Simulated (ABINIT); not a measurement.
# Au (Fm-3m) in ABINIT: further runs

The runs below take Au through band structure, equation of state, with PW91, HCTH407, BP86.

Program: ABINIT 10.8.3 (patched build). These are calculated values, not measurements. Logs are shortened: lines on timing, memory, paths and dates and some standing lists are left out, and cuts for length are marked. The log counts tension as positive stress, the text compression.

**1. The structure**

Symmetry: Fm-3m, No. 225, cubic system. Conventional cell: a = 4.070 Å, b = 4.070 Å, c = 4.070 Å, α = 90.00°, β = 90.00°, γ = 90.00°. Around Au (site symmetry m-3m) lie 12 Au at 2.88 Å.

**2. Band structure, PW91**

The input, run.abi:

```
# Datasets: ground state, then fixed potential
ndtset 2

# Pseudopotentials
pp_dirpath "./"
pseudos "Au.GGA_PBE-JTH.xml"

# Structure
acell 3*1.0 Angstrom
rprim
     0.0000000000     2.0350000000     2.0350000000
     2.0350000000     0.0000000000     2.0350000000
     2.0350000000     2.0350000000     0.0000000000
ntypat 1
znucl 79
natom 1
typat 1
xred
     0.0000000000     0.0000000000     0.0000000000

# Plane-wave basis
ecut 25.0
pawecutdg 47.0

# Exchange and correlation
ixc -109134

# Bands and occupations
occopt 3
tsmear 0.05 eV

# SCF cycle
nstep 100

# Output
iomode 3
prtwf 0
prteig 0
prtebands 0
enunit 1
prtden1 1

# Dataset 1
kptopt1 1
ngkpt1 11 11 11
nshiftk1 1
shiftk1 0.0 0.0 0.0
nband1 10
tolvrs1 1.0e-9

# Dataset 2: bands along G-X-W-K-G-L-U-W-L-K
iscf2 -2
getden2 1
nband2 14
nbdbuf2 2
tolwfr2 1.0e-12
kptopt2 -9
ndivsm2 6
prteig2 1
kptbounds2
     0.0000000000     0.0000000000     0.0000000000
     0.5000000000     0.0000000000     0.5000000000
     0.5000000000     0.2500000000     0.7500000000
     0.3750000000     0.3750000000     0.7500000000
     0.0000000000     0.0000000000     0.0000000000
     0.5000000000     0.5000000000     0.5000000000
     0.6250000000     0.2500000000     0.6250000000
     0.5000000000     0.2500000000     0.7500000000
     0.5000000000     0.5000000000     0.5000000000
     0.3750000000     0.3750000000     0.7500000000
```

Potentials or basis: JTH PAW PBE v2.0.

Command:

```sh
$ abinit run.abi > log 2>&1
```

run.abo:

```text
.Version 10.8.3 of ABINIT
 DATASET    1 : space group Fm -3 m (#225); Bravais cF (face-center cubic)
================================================================================
 Values of the parameters that define the memory need for DATASET  1.
     intxc =       0    ionmov =       0      iscf =      17    lmnmax =      18
     lnmax =       6     mgfft =      27  mpssoang =       3    mqgrid =    3001
     natom =       1  nloc_mem =       2    nspden =       1   nspinor =       1
    nsppol =       1      nsym =      48    n1xccc =       1    ntypat =       1
    occopt =       3   xclevel =       2
       mpw =         690          nfft =       19683          nkpt =          56
 PAW method is used; the additional fine FFT grid is defined by:
   mgfftf=        36    nfftf =     46656
================================================================================
================================================================================

 DATASET    2 : space group Fm -3 m (#225); Bravais cF (face-center cubic)
================================================================================
 Values of the parameters that define the memory need for DATASET  2.
     intxc =       0    ionmov =       0      iscf =      -2    lmnmax =      18
     lnmax =       6     mgfft =      27  mpssoang =       3    mqgrid =    3001
     natom =       1  nloc_mem =       2    nspden =       1   nspinor =       1
    nsppol =       1      nsym =      48    n1xccc =       1    ntypat =       1
    occopt =       3   xclevel =       2
       mpw =         692          nfft =       19683          nkpt =         103
 PAW method is used; the additional fine FFT grid is defined by:
   mgfftf=        36    nfftf =     46656
================================================================================
================================================================================

--------------------------------------------------------------------------------
------------- Echo of variables that govern the present computation ------------
--------------------------------------------------------------------------------
 -outvars: echo values of preprocessed input variables --------
            acell      1.8897261259E+00  1.8897261259E+00  1.8897261259E+00 Bohr
              amu      1.96966540E+02
             ecut      2.50000000E+01 Hartree
           enunit           1
           getden1          0
           getden2          1
             iscf1         17
             iscf2         -2
                       outvar_i_n : Printing only first  50 k-points.
              ixc     -109134
           jdtset        1    2
                       outvar_i_n : Printing only first  50 k-points.
           kptopt1          1
           kptopt2         -9
         kptrlatt       11    0    0      0   11    0      0    0   11
          kptrlen1     5.98233823E+01
[... 897 lines left out ...]
lattice_volume:   1.1374173E+02
convergence: {deltae:  0.000E+00, res2:  0.000E+00, residm:  9.998E-13, diffor:  0.000E+00, }
etotal    :  -3.41983373E+01
entropy   :   0.00000000E+00
fermie    :   2.90496424E-01
cartesian_stress_tensor: null
pressure_GPa: null
xred      :
- [  0.0000E+00,   0.0000E+00,   0.0000E+00, Au]
cartesian_forces: null
force_length_stats: {min: null, max: null, mean: null, }
...

 Integrated electronic density in atomic spheres:
 ------------------------------------------------
 Atom  Sphere_radius  Integrated_density
    1        2.50870          9.51915222

================================================================================

 ----iterations are completed or convergence reached----

 Mean square residual over all n,k,spin=   64.819E-14; max=  99.981E-14
 reduced coordinates (array xred) for    1 atoms
       0.000000000000      0.000000000000      0.000000000000

 cartesian coordinates (angstrom) at end:
    1      0.00000000000000     0.00000000000000     0.00000000000000
 length scales=  1.889726125908  1.889726125908  1.889726125908 bohr
              =  1.000000000000  1.000000000000  1.000000000000 angstroms
 Eigenvalues (   eV  ) for nkpt= 103  k points:
 kpt#   1, nband= 14, wtk=  1.00000, kpt=  0.0000  0.0000  0.0000 (reduced coord)
  -2.10182    3.10389    3.10389    3.10389    4.64484    4.64484   23.15042   27.04985
  27.04985   27.04985   31.56969   35.89929   35.89929   35.89929
 kpt#   2, nband= 14, wtk=  1.00000, kpt=  0.0294  0.0000  0.0294 (reduced coord)
  -2.06092    3.08245    3.12246    3.12246    4.62179    4.65407   23.19779   26.86759
  27.01359   27.01359   31.86969   35.47699   35.47699   35.93269
 kpt#   3, nband= 14, wtk=  1.00000, kpt=  0.0588  0.0000  0.0588 (reduced coord)
  -1.93892    3.01936    3.17802    3.17802    4.55418    4.68150   23.33756   26.43657
  26.89276   26.89276   32.63571   34.74581   34.74814   36.31930
 kpt#   4, nband= 14, wtk=  1.00000, kpt=  0.0882  0.0000  0.0882 (reduced coord)
  -1.73807    2.91816    3.27005    3.27005    4.44669    4.72640   23.56299   25.93427
  26.65546   26.65546   33.49288   34.09953   34.09964   35.04337
 kpt#   5, nband= 14, wtk=  1.00000, kpt=  0.1176  0.0000  0.1176 (reduced coord)
  -1.46265    2.78425    3.39764    3.39764    4.30757    4.78758   23.86328   25.46265
  26.26554   26.26554   32.75150   33.66543   33.66543   35.40270
 kpt#   6, nband= 14, wtk=  1.00000, kpt=  0.1471  0.0000  0.1471 (reduced coord)
  -1.11989    2.62433    3.55941    3.55941    4.14941    4.86333   24.22432   25.06583
[... 278 lines left out ...]
   1.41232    2.50551    3.56636    3.98544    5.71472   10.54948   11.10816   19.19506
  23.04271   24.58310   33.82141   34.27383   36.06615   40.00242
 kpt# 100, nband= 14, wtk=  1.00000, kpt=  0.4125  0.4125  0.6750 (reduced coord)
   1.50208    2.41333    3.44854    4.26029    5.68340   10.87941   11.62336   17.88959
  22.40352   24.96139   34.15443   34.59280   35.16949   41.05515
 kpt# 101, nband= 14, wtk=  1.00000, kpt=  0.4000  0.4000  0.7000 (reduced coord)
   1.48291    2.28474    3.53024    4.53119    5.66747   11.09567   12.27732   16.64922
  21.77653   25.29319   33.96968   34.88077   34.92669   41.46442
 kpt# 102, nband= 14, wtk=  1.00000, kpt=  0.3875  0.3875  0.7250 (reduced coord)
   1.40546    2.11790    3.74141    4.76871    5.68207   11.38619   12.74428   15.66138
  21.19150   25.55438   33.12922   35.13212   35.47656   41.81217
 kpt# 103, nband= 14, wtk=  1.00000, kpt=  0.3750  0.3750  0.7500 (reduced coord)
   1.31422    1.94821    3.97910    4.93908    5.74365   11.77925   12.58683   15.37868
  20.67867   25.73704   32.26590   35.35102   36.13684   41.81207

== END DATASET(S) ==============================================================
================================================================================

 -outvars: echo values of variables after computation  --------
            acell      1.8897261259E+00  1.8897261259E+00  1.8897261259E+00 Bohr
           etotal1    -3.4198337263E+01
            fcart1    -0.0000000000E+00 -0.0000000000E+00 -0.0000000000E+00
            rprim      0.0000000000E+00  2.0350000000E+00  2.0350000000E+00
                       2.0350000000E+00  0.0000000000E+00  2.0350000000E+00
                       2.0350000000E+00  2.0350000000E+00  0.0000000000E+00
           strten1    -3.8787759261E-04 -3.8787759261E-04 -3.8787759261E-04
                       0.0000000000E+00  0.0000000000E+00  0.0000000000E+00
 Calculation completed.
```

Run time: 56 s. Hardware: 1 thread of Arm Neoverse V2, shared host; peak memory 0.12 GiB.

What came out:

| Item | Value |
| --- | --- |
| Free energy | -930.5842 eV |
| Pressure | 11.4 GPa |
| Band gap on the k mesh | none (metal or under the smearing width) |
| Valence electrons inside the program's atomic spheres | Au 9.52 (radii [1.3275] Å) |

Levels at the corners of the path, in eV from the Fermi level:
| point | band 2 | band 3 | band 4 | band 5 | band 6 | band 7 | band 8 | band 9 |
| --- | --- | --- | --- | --- | --- | --- | --- | --- |
| Γ | -4.80 | -4.80 | -4.80 | -3.26 | -3.26 | 15.25 | 19.14 | 19.14 |
| X | -6.89 | -2.08 | -1.71 | -1.71 | 0.99 | 5.79 | 10.17 | 10.17 |
| W | -5.27 | -5.27 | -3.41 | -1.71 | 4.75 | 6.34 | 6.34 | 9.50 |
| K | -5.96 | -3.93 | -2.97 | -2.16 | 3.87 | 4.68 | 7.47 | 12.77 |
| Γ | -4.80 | -4.80 | -4.80 | -3.26 | -3.26 | 15.25 | 19.14 | 19.14 |
| L | -4.84 | -4.84 | -2.04 | -2.04 | -1.01 | 3.06 | 14.57 | 17.55 |
| U | -5.96 | -3.93 | -2.97 | -2.16 | 3.87 | 4.68 | 7.47 | 12.77 |
| W | -5.27 | -5.27 | -3.41 | -1.71 | 4.75 | 6.34 | 6.34 | 9.50 |
| L | -4.84 | -4.84 | -2.04 | -2.04 | -1.01 | 3.06 | 14.57 | 17.55 |
| K | -5.96 | -3.93 | -2.97 | -2.16 | 3.87 | 4.68 | 7.47 | 12.77 |

Caveat: the PAW data sets were made with another functional, which shifts forces and pressure a little; spin-orbit coupling is left out, which moves the levels of the heavy elements.

**3. Band structure, HCTH407**

run.abi: that of step 2 with these lines changed.

```diff
@@ -8,7 +8,7 @@
 # Structure
-acell 3*1.0 Angstrom
+acell 3*1.0
 rprim
-     0.0000000000     2.0350000000     2.0350000000
-     2.0350000000     0.0000000000     2.0350000000
-     2.0350000000     2.0350000000     0.0000000000
+     0.0000000000     3.8455926636     3.8455926636
+     3.8455926636     0.0000000000     3.8455926636
+     3.8455926636     3.8455926636     0.0000000000
 ntypat 1
@@ -25,3 +25,3 @@
 # Exchange and correlation
-ixc -109134
+ixc 27
```

Potentials or basis: JTH PAW PBE v2.0.

Command:

```sh
$ abinit run.abi > log 2>&1
```

Wall time 97 s (1 thread of Arm Neoverse V2, shared host); peak memory 0.12 GiB.

Results (log left out):

```yaml
Free_energy: -939.2884 eV
Pressure: 10.4 GPa
Band_gap_on_the_k_mesh: none (metal or under the smearing width)
Valence_electrons_inside_the_program's_atomic_spheres: Au 9.57 (radii [1.3275] Å)
```

Levels at the corners of the path, in eV from the Fermi level:
```tsv
point	band 1	band 2	band 3	band 4	band 5	band 6	band 7	band 8	band 9	band 10
Γ	-9.81	-4.93	-4.93	-4.93	-3.47	-3.47	15.17	19.32	19.32	19.32
X	-7.23	-6.96	-2.36	-1.98	-1.98	1.14	5.79	10.41	10.41	17.22
W	-6.16	-5.36	-5.36	-3.59	-1.98	4.88	6.38	6.38	9.42	23.39
K	-6.64	-6.03	-4.05	-3.19	-2.41	4.01	4.68	7.43	12.95	17.70
Γ	-9.81	-4.93	-4.93	-4.93	-3.47	-3.47	15.17	19.32	19.32	19.32
L	-7.43	-4.97	-4.97	-2.30	-2.30	-0.86	3.00	14.60	17.80	17.80
U	-6.64	-6.03	-4.05	-3.19	-2.41	4.01	4.68	7.43	12.95	17.70
W	-6.16	-5.36	-5.36	-3.59	-1.98	4.88	6.38	6.38	9.42	23.39
L	-7.43	-4.97	-4.97	-2.30	-2.30	-0.86	3.00	14.60	17.80	17.80
K	-6.64	-6.03	-4.05	-3.19	-2.41	4.01	4.68	7.43	12.95	17.70
```

Caveat: the PAW data sets were made with another functional, which shifts forces and pressure a little; spin-orbit coupling is left out, which moves the levels of the heavy elements.

**4. Equation of state, BP86**

The input, run.abi:

```
# Datasets: one volume each
ndtset 7
getwfk -1
scalecart1 3*0.9795861087
scalecart2 3*0.9864848297
scalecart3 3*0.9932883884
scalecart4 3*1.0000000000
scalecart5 3*1.0066227096
scalecart6 3*1.0131594038
scalecart7 3*1.0196128224

# Pseudopotentials
pp_dirpath "./"
pseudos "Au.GGA_PBE-JTH.xml"

# Structure
acell 5.4384893002 5.4384893002 5.4384893002
rprim
     0.0000000000     0.7071067812     0.7071067812
     0.7071067812     0.0000000000     0.7071067812
     0.7071067812     0.7071067812     0.0000000000
ntypat 1
znucl 79
natom 1
typat 1
xred
     0.0000000000     0.0000000000     0.0000000000

# Plane-wave basis
ecut 25.0
pawecutdg 47.0

# k points
kptopt 1
ngkpt 11 11 11
nshiftk 1
shiftk 0.0 0.0 0.0

# Exchange and correlation
ixc -106132

# Bands and occupations
nband 10
occopt 3
tsmear 0.00183747

# SCF cycle
nstep 100
tolvrs 1.0e-9

# Output
iomode 3
prtwf 1
prtden 0
prteig 0
prtebands 0
enunit 1
```

Command:

```sh
$ abinit run.abi > log 2>&1
```

Run time: 1.7 min. Hardware: 1 thread of Arm Neoverse V2, shared host; peak memory 0.15 GiB.

Results (log left out):

```yaml
Equilibrium_volume: "18.14 Å³/atom (rough: see the caveat)"
Bulk_modulus: 137 GPa (rough)
```

Energy against volume, from the lowest point:
```tsv
volume (Å³/atom)	energy (meV/atom)
15.843	168.94
16.181	116.56
16.518	75.54
16.855	44.51
17.192	22.26
17.529	7.72
17.866	0.00
```

Caveat: pressures at fixed basis lie under the slope of the energies; the minimum lies near or beyond the end of the volumes run; the PAW data sets were made with another functional, which shifts forces and pressure a little.

**5. Summary**

```csv
task,level,gap on the mesh (eV),pressure (GPa)
band structure,PW91,none,11.4
band structure,HCTH407,none,10.4
equation of state,BP86,-,-
```

Alike in all rows: potentials or basis JTH PAW PBE v2.0; no spin polarisation; cell as given; k mesh 11 × 11 × 11; cutoff (eV) 680; smearing fermi-dirac 0.05 eV.

Caveats: the PAW data sets were made with another functional, which shifts forces and pressure a little; spin-orbit coupling is left out, which moves the levels of the heavy elements (some runs); pressures at fixed basis lie under the slope of the energies (some runs); the minimum lies near or beyond the end of the volumes run (some runs).

Total energies depend on the potentials used, so only differences within one code and one set of settings carry meaning.
